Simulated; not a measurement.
Predict the output of the script below (the Python package of the program (0.2.0)).

Input file `be2b.vasp`:
```text
Be2B
1.0
   0.00000000    2.33500000    2.33500000
   2.33500000    0.00000000    2.33500000
   2.33500000    2.33500000    0.00000000
Be B
2 1
Direct
   0.25000000    0.25000000    0.25000000
   0.75000000    0.75000000    0.75000000
   0.00000000    0.00000000    0.00000000
```

Script `be2b.py`:
```python
'''Lattice dynamics of Be2B in a supercell.'''

from pathlib import Path
import warnings

import dft as az
from ase.io import read
import numpy as np

warnings.simplefilter('ignore', az.DeckWarning)

atoms = read('be2b.vasp', format='vasp')
structure = az.Crystal.from_ase(atoms)

# the cell itself: zone-centre modes alone
model = (
    structure.calculation()
    .functional('PBEsol', dispersion='D3(BJ)')
    .basis(14 * az.Ha, density_ratio=6)
    .occupations(az.OccupationsMethod.COLD, width=0.2)  # the run then minimises F = E - TS
    .kpoints(10, 10, 10)  # the mesh must be finer for metals
    .phonons('fd', supercell=1, amplitude=0.015)
)
out = model.run(threads=1, backend='cpu', runs_dir='out')
folder = Path(out.output_folder) / 'results'
ph = out.phonons

for mode, w in enumerate(ph.gamma_omega_inv_cm, start=1):
    print(f'Gamma mode {mode:2d}: {w:8.1f} 1/cm  {w / 33.35641:7.3f} THz')
print(f'{ph.n_members} displaced supercells, sum-rule residual {ph.asr_residual_pre_ev_ang2:.1e} eV/A^2')
optical = np.sort(ph.gamma_omega_inv_cm)
print('imaginary modes at Gamma:', int((optical < -10).sum()), '- highest mode', round(float(optical[-1]), 1), '1/cm')
```

Output of `python be2b.py`:
```text
Gamma mode  1:      0.0 1/cm    0.000 THz
Gamma mode  2:      0.0 1/cm    0.000 THz
Gamma mode  3:      0.0 1/cm    0.000 THz
Gamma mode  4:    405.2 1/cm   12.148 THz
Gamma mode  5:    405.2 1/cm   12.148 THz
Gamma mode  6:    405.2 1/cm   12.148 THz
Gamma mode  7:    623.8 1/cm   18.700 THz
Gamma mode  8:    623.8 1/cm   18.700 THz
Gamma mode  9:    623.8 1/cm   18.700 THz
2 displaced supercells, sum-rule residual 2.2e-03 eV/A^2
imaginary modes at Gamma: 0 - highest mode 623.8 1/cm
```

Notes:
- The settings weren't tested for convergence.
- The cutoff lies under the one recommended for these potentials.
- The cell isn't relaxed first, so the values belong to this volume.
- Dispersion corrections can be off by several per cent in the lattices of metals, and by several GPa in the pressure at a fixed cell.
- The mesh is modest for a metal, so energies can be off by several to tens of meV an atom and pressures by half a GPa or more; differences at equal mesh fare better.
- The starting cell is as deposited in a crystallographic database; the results hold for this polymorph, which needn't be the stable one.
- The structure is taken as given and the supercell is small; imaginary modes can come from an unrelaxed or unstable start. Phonons of metals also depend on mesh and smearing.
- The script silences the warnings on its input, which a real study should read.
- Finished in 6.9 s on 1 thread of Arm Neoverse V1, with other jobs on the host, peak memory 0.47 GiB.
